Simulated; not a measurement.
**InP: what symmetry allows forces and stress to be**

```yaml
crystal:
  lattice:
    - [-0.19154, 2.85771, 2.97991]
    - [2.78837, 0.00000, 2.78837]
    - [2.83127, 2.70907, -0.04290]
  atoms:
    - { symbol: In, position: [0.01489, 0.99958, 0.98596] }
    - { symbol: P, position: [0.73511, 0.75042, 0.76404] }
```

The calculation used DFT PBE, scalar-relativistic, plane waves, PAW.

Plane waves to 420 eV, a k mesh through Γ of 8×8×8 on the computed 2-atom cell and Gaussian smearing (0.02 eV); no spin polarisation.

This distorted cell has space group Cm, with 2 operations.

Q: Without a calculation: in which directions can each atom feel a force?

A: A force must be left unchanged by every operation that keeps its atom in place, so it lies in the space that those operations leave fixed. Atoms that the group maps onto each other feel forces of one size.
```json
{"atom": "In1", "site symmetry": "m", "operations at the site": "2", "equivalent to atom": "1", "allowed force (Cartesian)": "in the plane normal to (0.71, 0.00, 0.71)"}
{"atom": "P2", "site symmetry": "m", "operations at the site": "2", "equivalent to atom": "2", "allowed force (Cartesian)": "in the plane normal to (0.71, 0.00, 0.71)"}
```

That leaves 4 independent force components of 6, tied by 2 conditions that the forces sum to zero, so 2 remain. A relaxation in this cell that keeps the symmetry moves the atoms in these directions alone.

Q: And the stress tensor?

A: It must be invariant under the point group, which leaves 4 independent components: xx = zz. Further linear relations between components hold in this frame.

Q: Do the computed values obey this?

A: Yes. Forces (eV/Å):
```
In1  0.204  0.793 -0.204
P2  -0.204 -0.793  0.204
```

Stress (GPa, compression positive, xx yy zz yz xz xy): 9.24 10.60 9.24 -1.40 6.88 1.40. The program imposes the same operations on density, forces and stress, so this confirms the analysis and is no independent test of the calculation.

The PBE single point behind this (2 atoms in its input) needed 19 s of wall time on one thread (processor not recorded). Launch command: `dft run input.yaml --threads 1 --pin off --max-ram 1331MiB --backend cpu --events-out ev --progress --plain --runs-dir out`. The program was a development build.
